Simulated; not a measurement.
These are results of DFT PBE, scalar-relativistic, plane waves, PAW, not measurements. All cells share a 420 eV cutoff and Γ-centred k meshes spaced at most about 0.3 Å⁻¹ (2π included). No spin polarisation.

All energies are static (0 K, no zero-point motion).

Two forms of SnCl2 were relaxed alike.

A.

```xyz
6
Lattice="4.8927 0.0000 0.0000 0.0000 7.0157 0.0000 0.0000 0.0000 5.4319" Properties=species:S:1:pos:R:3 pbc="T T T"
Sn    0.0000    0.0000    4.6308
Sn    2.4464    3.5078    0.8011
Cl    0.0000    5.2760    1.2534
Cl    0.0000    1.7396    1.2534
Cl    2.4464    1.7682    4.1785
Cl    2.4464    5.2475    4.1785
```

B.

```xyz
12
Lattice="8.1367 0.0000 0.0000 0.0000 4.3038 0.0000 0.0000 0.0000 10.5076" Properties=species:S:1:pos:R:3 pbc="T T T"
Sn    6.2838    3.2278    5.7165
Sn    1.8529    1.0759    4.7911
Sn    5.9213    1.0759    0.4627
Sn    2.2154    3.2278   10.0449
Cl    4.1280    1.0759    9.0629
Cl    1.1805    1.0759    0.9329
Cl    0.0597    1.0759    6.6985
Cl    4.0087    3.2278    1.4447
Cl    6.9563    3.2278    9.5748
Cl    2.8879    3.2278    6.1867
Cl    5.2488    1.0759    4.3210
Cl    8.0770    3.2278    3.8091
```

Task: Which is lower in energy, and by how much?

Result: B is lower, by 30 meV/atom. A has space group Pmmn (No. 59), 31.1 Å³/atom and a gap of 2.99 eV on its mesh; B has space group Pnma (No. 62), 30.7 Å³/atom and a gap of 3.13 eV. Counting Cl atoms around Sn (those within 1.25 times the shortest such distance or 1.15 times the sum of covalent radii, 1.27 where that leaves under three; a plus sign parts nearer from farther groups), A has Sn 2+4 and B has Sn 3+2. Origin: A, invented; B, reached from a Materials Project cell, among other starts.

Weakly bound directions are ill-defined at this level, which has no dispersion term (Pmmn, Pnma), and this can change margins and order among such cells. Kohn–Sham gaps at this level usually fall short of measured ones. Cells relaxed within their symmetry can be saddle points.
